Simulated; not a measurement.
Li₅NCl₂, space group R-3m, a scan of one input key

Computed with the Python package of the program (0.2.0).

Interactive session:
```pycon
>>> import warnings
>>> import dft
>>> import numpy as np
>>> from tabulate import tabulate
>>> OCCUPATIONS = "gaussian"
>>> SMEARING_WIDTH = 0.02
>>> KGRID = (6, 6, 6)
>>> ECUT = 550
>>> warnings.simplefilter("ignore", dft.DeckWarning)
>>> vectors = np.array([
...     [1.80768, 1.04366, 9.48404],
...     [-1.80768, 1.04366, 9.48404],
...     [0.0, -2.08733, 9.48404],
... ])
>>> structure = (
...     dft.Lattice.of(vectors)
...     .atom("Li", (0.5, 0.5, 0.5))
...     .atom("Li", (0.93293, 0.93293, 0.93293))
...     .atom("Li", (0.06707, 0.06707, 0.06707))
...     .atom("Li", (0.67438, 0.67438, 0.67438))
...     .atom("Li", (0.32562, 0.32562, 0.32562))
...     .atom("N", (0.0, 0.0, 0.0))
...     .atom("Cl", (0.21823, 0.21823, 0.21823))
...     .atom("Cl", (0.78177, 0.78177, 0.78177))
... )
>>> structure.resolved().sites[-1]
Site(symbol='Cl', position=(0.78177, 0.78177, 0.78177), moment=None, axis=None, held=None, saved=None)
>>> setup = (
...     structure.calculation()
...     .occupations(OCCUPATIONS, width=SMEARING_WIDTH)  # smearing steadies the SCF of a metal
...     .kpoints(*KGRID)
...     .basis(ECUT)
...     .band_table()
... )
>>> typed = setup.input()
>>> rows = []
>>> for value in [1, 2, 3]:
...     edited = typed.set(dft.key.basis.xc_grid, value)
...     r = dft.Session.from_dict(edited).plan().execute().report
...     rows.append((value, r["free_energy_ev"], r["n_iterations"], len(r["eigenvalues_ev"][0]) if "eigenvalues_ev" in r else 0))
...

>>> print(tabulate(rows, headers=["xc grid", "F eV", "iterations", "bands listed"], floatfmt=".4f", tablefmt="pipe"))
|   xc grid |       F eV |   iterations |   bands listed |
|----------:|-----------:|-------------:|---------------:|
|         1 | -3575.3369 |            7 |             24 |
|         2 | -3575.3369 |            7 |             24 |
|         3 | -3575.3369 |            7 |             24 |
```

Notes:
- Absolute energies stand on the zero of these potentials, so only differences at equal settings mean something. A total without «per atom» is that of the cell as typed.
- No functional is typed, so the default, PBE, holds.
- This cell is a computed structure, which may not be the phase found in nature.
- The whole script took 15 s on 1 thread of Arm Neoverse V2, with other jobs on the host, peak memory 0.52 GiB.

(Lines on the test bed's own set-up are left out of the output.)
